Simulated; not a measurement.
AlIr: equation of state with PBEsol

The system is AlIr.

```
Ir Al
1.0
     2.99455    0.00000    0.00000
     0.00000    2.99455    0.00000
     0.00000    0.00000    2.99455
Ir Al
1 1
Direct
  0.50000 0.50000 0.50000
  0.00000 0.00000 0.00000
```

The cell comes from a database or a generator and needn't be the stable form of this composition.

| Property | Result |
| --- | --- |
| Program | unnamed code |
| Task | equation of state |
| Functional | PBEsol |
| Potentials or basis | all-electron LAPW, scalar-relativistic |
| Basis error allowed | 0.001 eV/atom |
| k mesh | 9 × 9 × 9 |
| Occupations | fermi-dirac, width 0.05 eV |
| Spin | no spin polarisation |

- Equilibrium volume: 13.34 Å³/atom
- Bulk modulus: 246 GPa
- Pressure derivative of the bulk modulus: 4.6

Energy against volume, from the lowest point:
```tsv
volume (Å³/atom)	energy (meV/atom)
12.621	32.97
12.890	12.30
13.158	1.66
13.427	0.00
13.695	6.36
13.964	19.88
14.232	39.81
```

All runs of the series together: 68 s on 1 thread of Intel(R) Xeon(R) Processor @ 2.70GHz, with other jobs on the host.

The run has no spin-orbit coupling, so splittings on Ir are missing.
